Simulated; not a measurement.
ZnCdSe2 under changes of volume

One of the cells (25.676 Å³/atom); the others are scaled copies at fixed shape and fractional positions:

```
Cd Se Zn
1.0
     4.15045    0.00000    0.00000
     0.00000    4.15045    0.00000
     0.00000    0.00000    5.96197
Cd Se Zn
1 2 1
Direct
  0.00000 0.00000 0.00000
  0.50000 0.00000 0.27392
  0.00000 0.50000 0.72608
  0.50000 0.50000 0.50000
```

The cell comes from a database or a generator and needn't be the stable form of this composition.

| Item | Value |
| --- | --- |
| Program | unnamed code |
| Functional | LDA |
| Potentials or basis | all-electron LAPW, scalar-relativistic |
| Cutoff | 280 eV (chosen from the basis error) |
| Basis error allowed | 0.002 eV/atom |
| k mesh | 7 × 7 × 5 |
| Occupations | fermi-dirac, width 0.05 eV |
| Spin | no spin polarisation |

```csv
volume (Å³/atom),energy over the lowest point (meV/atom),pressure (GPa),gap on the mesh (eV),largest force (eV/Å)
24.135,0.00,0.2,0.69,0.030
24.649,1.50,-1.1,0.63,0.043
25.162,6.93,-2.3,0.58,0.055
25.676,?,?,?,?
26.189,27.97,-4.2,0.46,0.074
26.703,42.80,-5.0,0.41,0.083
27.216,60.09,-5.7,0.36,0.090
```

Task: What does the run at 25.676 Å³/atom give?

Result: Energy over the lowest point 15.88 meV/atom; pressure -3.3 GPa; gap on the mesh 0.52 eV; largest force 0.065 eV/Å.

Worked out: A Birch-Murnaghan fit of order 3 (a polynomial in V^(-2/3)) to the other rows has its minimum at 24.21 Å³/atom with B0 = V·E''(V) = 64 GPa and B' = 4.6 at fixed shape and positions, which overstates the stiffness. It gives 15.90 meV/atom at 25.676 Å³/atom, against the run's 15.88, and -dE/dV = -3.3 GPa, against -3.3. A straight line through the other rows of the gap, of slope -2.77 eV per unit of ln V (its deformation potential), gives 0.52 eV, against the run's 0.52.

Energies are extrapolated to zero smearing.

Spin-orbit coupling on Cd, Se is left out.

The runs don't all hold the same shells in valence.

Run times: 7 timed runs behind this (LDA single point; inputs of 4 atoms) needed 23 to 26 s of wall time each (median 23 s), on 2 threads of Intel Xeon Platinum 8488C (Sapphire Rapids). Launch command: `dft run input.yaml --threads 2 --pin off --max-ram 6144MiB --backend cpu --events-out ev --progress --plain --runs-dir out`. The hosts were shared with other jobs. The program was a development build.
